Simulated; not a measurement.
**Cd2TeSe: a single-point run**

Aim: a sound single-point run of Cd2TeSe. The structure is shown as the input types it.

Method: density functional or hybrid calculation with the settings of its input, plane waves (as first typed).

## Step 1: The system as given

It takes space group P3m1 (No. 156, trigonal). The conventional cell has a = 4.487 Å, b = 4.487 Å, c = 7.339 Å, α = 90.00°, β = 90.00°, γ = 120.00°. Cd (site symmetry 3m) has 1 Se at 2.66 Å and 3 Te at 2.80 Å as nearest neighbours. Around Cd (site symmetry 3m) lie 3 Se at 2.71 Å and 1 Te at 2.84 Å. Around Te (site symmetry 3m) lie 4 Cd at 2.80 to 2.84 Å. Se (site symmetry 3m) has 4 Cd at 2.66 to 2.71 Å as nearest neighbours.

Structure file:

```cif
data_structure
_symmetry_space_group_name_H-M 'P 1'
_symmetry_Int_Tables_number 1
_cell_length_a 4.4874
_cell_length_b 4.4874
_cell_length_c 7.3392
_cell_angle_alpha 90.000
_cell_angle_beta 90.000
_cell_angle_gamma 120.000
_cell_volume 127.99
loop_
_atom_site_label
_atom_site_type_symbol
_atom_site_fract_x
_atom_site_fract_y
_atom_site_fract_z
_atom_site_occupancy
Cd1 Cd 0.66667 0.33333 0.48355 1
Cd2 Cd 0.00000 0.00000 0.01510 1
Te1 Te 0.00000 0.00000 0.62780 1
Se1 Se 0.66667 0.33333 0.12155 1
```

## Step 2: Input and run

File input.yaml:

```yaml
crystal:
  lattice:
    - [4.48741375, 0.0, 0.0]
    - [-2.243706875, 3.8862143047, 0.0]
    - [0.0, 0.0, 7.3391998987]
  atoms:
    - { symbol: Cd, position: [0.6666666667, 0.3333333333, 0.4835517933] }
    - { symbol: Cd, position: [0.0, 0.0, 0.015103745] }
    - { symbol: Te, position: [0.0, 0.0, 0.6277962962] }
    - { symbol: Se, position: [0.6666666667, 0.3333333333, 0.1215491656] }
kpoints:
  mp_grid: { grid: [6, 6, 2] }
hamiltonian:
  xc: pbesol
scf:
  occupations: { method: fixed }
  n_extra_bands: 5
  max_iter: 54
output:
  forces: true
  stress: true
  eigenvalues: true
basis:
  ecutwfc: 120
```

Command:

```
$ dft run input.yaml --threads 4 --pin off --max-ram 4608MiB --backend cpu --events-out ev --progress --plain --runs-dir out
```

What happens when this is run?

This run ends as converged, with warnings (cutoff below recommended, metallic iterate, unresolved pair at count). It gives a pressure of 16 GPa and a largest force of 2.6 eV/Å, which is large; a structure far from rest gives such values too, whatever the setting.

The suspect setting: basis.ecutwfc is 120. The basis cutoff is far too low: the plane waves can't represent the orbitals near the cores. The potentials' recommended cutoff is 420 eV.

The test: delete basis.ecutwfc (the default then holds).

Of two timed runs behind this (inputs of 4 atoms), the shorter needed 1.5 s of wall time and the longer 3.7 s, on 4 threads of Arm Neoverse N1. Among them: PBEsol single point, 3.7 s. The hosts were shared, and the program was a development build.
